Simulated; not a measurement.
**Ni3Pt under changes of volume**

One of the cells (11.904 Å³/atom); the others are scaled copies at fixed shape and fractional positions:

```
Pt Ni
1.0
     3.62457    0.00000    0.00000
     0.00000    3.62457    0.00000
     0.00000    0.00000    3.62457
Pt Ni
1 3
Cartesian
  0.0000 0.0000 0.0000
  1.8123 1.8123 0.0000
  0.0000 1.8123 1.8123
  1.8123 0.0000 1.8123
```

The cell comes from a database or a generator and needn't be the stable form of this composition.

| Item | Value |
| --- | --- |
| Program | unnamed code |
| Functional | LDA |
| Potentials or basis | all-electron LAPW, scalar-relativistic |
| Cutoff | 285 eV (chosen from the basis error) |
| Basis error allowed | 0.002 eV/atom |
| k mesh | 7 × 7 × 7 |
| Occupations | fermi-dirac, width 0.05 eV |
| Spin | collinear spin, ferromagnetic start |
| Starting moments | [0.0, 1.0, 1.0, 1.0] μB |

```csv
volume (Å³/atom),energy over the lowest point (meV/atom),pressure (GPa),moment (μB per cell)
11.190,0.00,2.7,1.86
11.428,0.19,-2.9,1.92
11.666,8.17,-7.8,1.96
11.904,?,?,?
12.143,44.05,-15.9,2.03
12.381,70.39,-19.2,2.06
12.619,101.42,-22.1,2.10
```

Problem. What does the run at 11.904 Å³/atom give?

Solution. Energy over the lowest point 23.05 meV/atom; pressure -12.1 GPa; moment 1.99 μB per cell.

Worked out: A Birch-Murnaghan fit of order 3 (a polynomial in V^(-2/3)) to the other rows has its minimum at 11.30 Å³/atom with B0 = V·E''(V) = 266 GPa and B' = 4.9. It gives 23.03 meV/atom at 11.904 Å³/atom, against the run's 23.05, and -dE/dV = -12.1 GPa, against -12.1. A parabola through the other rows of the moment, of slope 0.16 μB per Å³/atom there, gives 2.00 μB, against the run's 1.99.

Energies are extrapolated to zero smearing.

Time and hardware: 7 timed runs behind this (LDA single point; inputs of 4 atoms) took 16 to 19 s of wall time each (median 17 s), on 4 threads of Arm Neoverse V1. Launch command: `dft run input.yaml --threads 4 --pin off --max-ram 12288MiB --backend cpu --events-out ev --progress --plain --runs-dir out`. The hosts were shared, so the times are rough. The program was a development build.
